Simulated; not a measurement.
Density of states of SrCrO3 (Pm-3m, a = 3.875 Å, b = 3.875 Å, c = 3.875 Å, α = 90.00°, β = 90.00°, γ = 90.00°), in states per eV and primitive cell, averaged over bins of 0.4 eV. All numbers below come from DFT PBE+U, scalar-relativistic, plane waves, PAW.

Plane waves to 420 eV, a k mesh through Γ of 10×10×10 on the computed 5-atom cell and Gaussian smearing (0.10 eV); U_eff Cr 3.70 eV on the d shells (Löwdin-orthogonalised atomic orbitals); collinear spin from starting moments 0 2.17 -0.14 -0.14 -0.14 μB.

The cell is relaxed at this level. The states (both spins) are summed by tetrahedra on a 15×15×15 mesh at the self-consistent density. Energies are bin centres; the table starts no lower than −8 eV and ends at 6 eV, or lower where the solved bands end.

It is a metal at this level.

| E − E_F (eV) | total | O 2p up | O 2p down | Cr 3d up | Cr 3d down | Sr 5s up | O 2s up |
| --- | --- | --- | --- | --- | --- | --- | --- |
| -5.65 | 0.66 | 0.37 | 0.06 | 0.18 | 0.00 | 0.01 | 0.00 |
| -5.25 | 2.73 | 1.26 | 0.52 | 0.68 | 0.05 | 0.02 | 0.01 |
| -4.85 | 3.63 | 1.27 | 0.93 | 1.07 | 0.15 | 0.01 | 0.01 |
| -4.45 | 4.49 | 1.64 | 0.86 | 1.55 | 0.27 | 0.01 | 0.01 |
| -4.05 | 5.43 | 1.62 | 1.91 | 1.15 | 0.53 | 0.00 | 0.01 |
| -3.65 | 4.92 | 1.08 | 2.84 | 0.44 | 0.31 | 0.00 | 0.01 |
| -3.25 | 2.48 | 0.42 | 1.41 | 0.30 | 0.22 | 0.00 | 0.01 |
| -2.85 | 2.88 | 0.68 | 1.26 | 0.63 | 0.20 | 0.00 | 0.00 |
| -2.45 | 1.44 | 0.10 | 1.13 | 0.01 | 0.13 | 0.01 | 0.00 |
| -2.05 | 2.26 | 0.65 | 1.34 | 0.04 | 0.08 | 0.03 | 0.01 |
| -1.65 | 4.39 | 1.69 | 2.29 | 0.11 | 0.09 | 0.03 | 0.02 |
| -1.25 | 5.53 | 2.29 | 2.77 | 0.17 | 0.09 | 0.02 | 0.02 |
| -0.85 | 3.53 | 1.80 | 1.35 | 0.27 | 0.01 | 0.01 | 0.01 |
| -0.45 | 3.36 | 2.00 | 0.66 | 0.57 | 0.00 | 0.02 | 0.01 |
| -0.05 | 4.01 | 2.38 | 0.00 | 1.40 | 0.00 | 0.07 | 0.00 |
| 0.35 | 0.78 | 0.46 | 0.00 | 0.28 | 0.00 | 0.00 | 0.00 |
| 0.75 | 0.00 | 0.00 | 0.00 | 0.00 | 0.00 | 0.00 | 0.00 |
| 1.15 | 0.03 | 0.00 | 0.00 | 0.03 | 0.00 | 0.00 | 0.00 |
| 1.55 | 0.36 | 0.03 | 0.00 | 0.27 | 0.00 | 0.00 | 0.04 |
| 1.95 | 0.54 | 0.08 | 0.00 | 0.38 | 0.00 | 0.00 | 0.06 |
| 2.35 | 0.64 | 0.12 | 0.00 | 0.42 | 0.01 | 0.00 | 0.06 |
| 2.75 | 1.19 | 0.11 | 0.03 | 0.27 | 0.72 | 0.00 | 0.04 |
| 3.15 | 2.13 | 0.12 | 0.13 | 0.25 | 1.48 | 0.00 | 0.03 |
| 3.55 | 3.48 | 0.16 | 0.35 | 0.29 | 2.44 | 0.00 | 0.03 |
| 3.95 | 4.21 | 0.18 | 0.53 | 0.28 | 2.90 | 0.00 | 0.03 |
| 4.35 | 1.15 | 0.19 | 0.12 | 0.26 | 0.47 | 0.00 | 0.02 |
| 4.75 | 1.01 | 0.20 | 0.12 | 0.25 | 0.35 | 0.00 | 0.01 |
| 5.15 | 1.06 | 0.21 | 0.15 | 0.24 | 0.38 | 0.00 | 0.01 |
| 5.55 | 0.80 | 0.06 | 0.16 | 0.07 | 0.34 | 0.00 | 0.00 |

The columns after the total are the main Löwdin projections on the occupied valence shells of the potentials; 7 others are left out. The rest of the total lies in those, in shells that are empty in the free atom, which aren't projected, and between the atoms.

The state reached may not be the lowest one. The cell holds one magnetic atom, so it can only be ferromagnetic; an antiferromagnetic order may lie lower.

Only this magnetic start was tried.

Whether SrCrO3 exists in this form wasn't checked. Symmetry holds off the tilts and polar distortions that many cubic perovskites undergo.

Cost: 1 run of about 4.8 core-minutes, on Arm Neoverse V2 (shared hosts).